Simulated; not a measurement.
The calculation used an electronic-structure code, DFT PBE, scalar-relativistic, plane waves, PAW. All cells share a 420 eV cutoff and Γ-centred k meshes spaced at most about 0.3 Å⁻¹ (about 0.25 or finer for metals, 2π included). No spin polarisation.

These are static total energies at zero pressure.

Question: Order these relaxed structures of NbP₂ by energy, lowest first, with the energy over the lowest of them.
A.

```
Nb P
1.0
     6.58900    0.00000    0.00000
     0.00000    6.58900    0.00000
     0.00000    0.00000    2.78689
Nb P
2 4
Direct
  0.50000 0.50000 0.00000
  0.00000 0.00000 0.50000
  0.75000 0.25000 0.25000
  0.25000 0.75000 0.25000
  0.25000 0.25000 0.75000
  0.75000 0.75000 0.75000
```

B.

```
Nb P
1.0
     0.00000    3.01511    3.01511
     3.01511    0.00000    3.01511
     3.01511    3.01511    0.00000
Nb P
1 2
Direct
  0.00000 0.00000 0.00000
  0.25000 0.25000 0.25000
  0.75000 0.75000 0.75000
```

C.

```
Nb P
1.0
     4.16315    0.00000    0.00000
    -2.08157    3.60539    0.00000
     0.00000    0.00000    2.97176
Nb P
1 2
Direct
  0.00000 0.00000 0.00000
  0.66667 0.33333 0.50000
  0.33333 0.66667 0.50000
```

D.

```
Nb P
1.0
     4.44543   -1.64168    0.00000
     4.44543    1.64168    0.00000
    -3.66478    0.00000    6.62026
Nb P
2 4
Direct
  0.84041 0.84041 0.79963
  0.15959 0.15959 0.20036
  0.59688 0.59688 0.89979
  0.40312 0.40312 0.10021
  0.13391 0.13391 0.52597
  0.86609 0.86609 0.47403
```

E.

```
Nb P
1.0
    -1.60955    1.60955    9.34729
     1.60955   -1.60955    9.34729
     1.60955    1.60955   -9.34729
Nb P
2 4
Direct
  0.00000 0.00000 0.00000
  0.75000 0.25000 0.50000
  0.43010 0.43010 0.00000
  0.18010 0.68010 0.50000
  0.31990 0.81990 0.50000
  0.56990 0.56990 0.00000
```

Answer: D (0 meV/atom), E (445 meV/atom), B (685 meV/atom), A (755 meV/atom), C (806 meV/atom). Forms: D C2/m; E I4_1/amd; B fluorite type, Fm-3m; A P4_2/nnm; C P6/mmm. Counting P atoms around Nb (those within 1.25 times the shortest such distance or 1.15 times the sum of covalent radii): D has Nb 8; E has Nb 8; B has Nb 8; A has Nb 4; C has Nb 12. D holds P–P pairs (shortest 2.22 Å); C holds P–P nets (shortest 2.40 Å) (bonds between like non-metal atoms; other contacts aren't counted). Origin: A, B, C and E, invented; D, reached from a Materials Project cell.

Cells relaxed within their symmetry can be saddle points. Some types were kept out of the candidates beforehand, so the set may lack a known form.
